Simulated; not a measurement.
# NiHg4: a fit and a missing row

NiHg4, Im-3m, a = 6.170 Å. The structure is a Materials Project entry; whether it is the stable form wasn't checked. The program: PBE, PAW, 420 eV, Γ-centred 8×8×8 mesh on 5 atoms, Gaussian smearing 0.10 eV; no spin polarisation. Symmetry fixes shape and atoms, so the cell is only scaled; pressure is positive in compression.

```
V (Å³/atom) P (GPa)
     20.669    10.32
     21.373     6.89
     22.078     4.09
     22.782     1.82
     23.487    -0.01
     24.192    -1.44
     24.896    -2.58
     25.836        ?
```

Question: Take V0 = 23.487 Å³/atom, count pressures from its P0 = -0.01 GPa, fit the third-order Birch–Murnaghan form to the other rows, and predict the missing pressure.

Answer: With the Eulerian strain f = ½[(V0/V)^(2/3) − 1] and y = (P − P0)/[3f(1 + 2f)^(5/2)], the form is the line y = B0 + 1.5 B0 (B0′ − 4) f. Rows (f, y): 0.04447, 62.6; 0.03245, 60.6; 0.02105, 58.6; 0.01026, 56.5; -0.00976, 51.3; -0.01905, 49.6. Means f = 0.01324, y = 56.533; Σ(Δf)² = 0.002986, ΣΔfΔy = 0.6281; the slope is their ratio. y = 53.75 + 210.3 f GPa, so B0 = 53.8 GPa and B0′ = 4 + 2 × (210.3)/(3 × 53.75) = 6.61. At V = 25.836, f = -0.03079, y = 47.27 and P = -3.74 GPa. The run gave -3.73 GPa, so the fit is 0.01 GPa too low, within the rms miss on the fitted rows (0.04 GPa). The form still works here, 22 % of the fitted range beyond its end.

Spin–orbit coupling is left out, which can shift energies with elements as heavy as these.

Wall time of the runs with 5 atoms in the input, where recorded: PBE single point (7 runs), 7.8 to 11 s each on one thread (processor not recorded); PBE cell relaxation, 46 s on one thread of Arm Neoverse V2. The times give a sense of scale, and aren't a controlled comparison. Some hosts were shared, and the program was a development build.
